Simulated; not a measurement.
All cells below were computed with PBE (plane-wave PAW, no spin polarisation, atoms fixed as given).

Problem. Rank them by the largest positive Bader charge, smallest first.
A.
MgI2 (420 eV, 7×7×4 mesh on the cell that ran, as a rule the primitive one, fermi-dirac 0.1 eV)
```
Mg I
1.0
     4.13246    0.00000    0.00000
    -2.06623    3.57881    0.00000
     0.00000    0.00000    6.78981
Mg I
1 2
Cartesian
  0.0000 0.0000 0.0000
  0.0000 2.3859 1.6975
  2.0662 1.1929 5.0924
```
B.
RbLaS2 (420 eV, 7×7×7 mesh on the cell that ran, as a rule the primitive one, gaussian 0.0461 eV)
```cif
data_structure
_symmetry_space_group_name_H-M 'R-3m:H'
_symmetry_Int_Tables_number 166
_cell_length_a 4.3295
_cell_length_b 4.3295
_cell_length_c 23.1088
_cell_angle_alpha 90.000
_cell_angle_beta 90.000
_cell_angle_gamma 120.000
_cell_volume 375.13
loop_
_atom_site_label
_atom_site_type_symbol
_atom_site_symmetry_multiplicity
_atom_site_Wyckoff_symbol
_atom_site_fract_x
_atom_site_fract_y
_atom_site_fract_z
_atom_site_occupancy
La1 La 3 b 0.66667 0.33333 0.83333 1
S1 S 6 c 0.33333 0.66667 0.90037 1
Rb1 Rb 3 a 0.00000 0.00000 0.00000 1
```
C.
La3In (420 eV, 7×7×7 mesh on the cell that ran, as a rule the primitive one, gaussian 0.0324 eV)
```cif
data_structure
_symmetry_space_group_name_H-M 'Pm-3m'
_symmetry_Int_Tables_number 221
_cell_length_a 5.0849
_cell_length_b 5.0849
_cell_length_c 5.0849
_cell_angle_alpha 90.000
_cell_angle_beta 90.000
_cell_angle_gamma 90.000
_cell_volume 131.47
loop_
_atom_site_label
_atom_site_type_symbol
_atom_site_symmetry_multiplicity
_atom_site_Wyckoff_symbol
_atom_site_fract_x
_atom_site_fract_y
_atom_site_fract_z
_atom_site_occupancy
La1 La 3 c 0.00000 0.50000 0.50000 1
In1 In 1 a 0.00000 0.00000 0.00000 1
```

Solution. C (+0.48 e), A (+1.62 e), B (+1.86 e).

Origins: La3In, a database entry at a rescaled volume; RbLaS2, a database entry at a rescaled volume; MgI2, a known structure type with other elements, at an estimated volume. Caveats for one or more cells: many states at the Fermi level without spin polarisation, so a magnetic state may lie lower; no spin-orbit coupling, which can shift this gap by tenths of an eV.

Cost: 3 timed runs behind this (inputs of 3 to 4 atoms) took 21 to 31 s of wall time each, on one thread (processor not recorded). The program was a development build.
